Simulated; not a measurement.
## Ca₂AsI: computed DOS

```cif
data_structure
_symmetry_space_group_name_H-M 'P 1'
_symmetry_Int_Tables_number 1
_cell_length_a 7.8517
_cell_length_b 7.8517
_cell_length_c 7.8517
_cell_angle_alpha 32.521
_cell_angle_beta 32.521
_cell_angle_gamma 32.521
_cell_volume 124.40
loop_
_atom_site_label
_atom_site_type_symbol
_atom_site_fract_x
_atom_site_fract_y
_atom_site_fract_z
_atom_site_occupancy
Ca1 Ca 0.23130 0.23130 0.23130 1
Ca2 Ca 0.76870 0.76870 0.76870 1
As1 As 0.50000 0.50000 0.50000 1
I1 I 0.00000 0.00000 0.00000 1
```

The runs use the primitive cell with vectors (2.198, 1.269, 7.430), (-2.198, 1.269, 7.430), (0.000, -2.539, 7.430) Å, to which the k mesh refers.

The cell is COD entry 1538039, as deposited and not checked against the literature; nothing was relaxed.

No spin–orbit coupling, which matters for the heavy atoms here.

These are results of DFT, PBEsol, all-electron LAPW, scalar-relativistic, not measurements.

Sampling and basis: a Γ-centred 7×7×7 k mesh, Fermi–Dirac smearing of 0.03 eV, basis error target 1 meV/atom, no spin polarisation.

States per eV and cell, averaged over 0.6 eV, from -4.6 to 3.0 eV, with energies (bin centres) from the valence-band top; empty bins are left out. The partial columns, the largest 3 alone, are projections on Löwdin-orthogonalised atomic shells (those that the program's projection atoms carry: the occupied ones and, for some elements, an empty d or f shell; other empty shells have no column), summed over atoms of an element. Weights on diffuse s and p shells depend on that basis and aren't pure angular character.

| E (eV) | total | I 5p | As 4p | Ca 4s |
| --- | --- | --- | --- | --- |
| -4.4 | 0.97 | 0.85 | 0.02 | 0.08 |
| -3.8 | 4.50 | 3.87 | 0.16 | 0.34 |
| -3.2 | 2.51 | 2.35 | 0.03 | 0.06 |
| -2.6 | 2.02 | 1.96 | 0.01 | 0.01 |
| -2.0 | 0.32 | 0.01 | 0.23 | 0.06 |
| -1.4 | 2.58 | 0.18 | 1.87 | 0.31 |
| -0.8 | 3.49 | 0.17 | 2.79 | 0.20 |
| -0.2 | 3.61 | 0.06 | 3.12 | 0.03 |
| 1.6 | 0.20 | 0.00 | 0.00 | 0.00 |
| 2.2 | 2.02 | 0.01 | 0.03 | 0.06 |
| 2.8 | 3.30 | 0.02 | 0.05 | 0.31 |

(1) Which of the resolved shells contributes most in the top eV of the valence band?

## Answers

(1) As 4p, with 84 % of all states there; I 5p follows with 3 %.

Run time: the run behind this (4 atoms in its input) needed 74 s of wall time on one thread of Arm Neoverse V1, with a peak memory of 0.49 GiB. Launch command: `dft run input.yaml --threads 1 --pin off --max-ram 4096MiB --backend cpu --events-out ev --progress --plain --runs-dir out`. The host was shared, and the program was a development build.
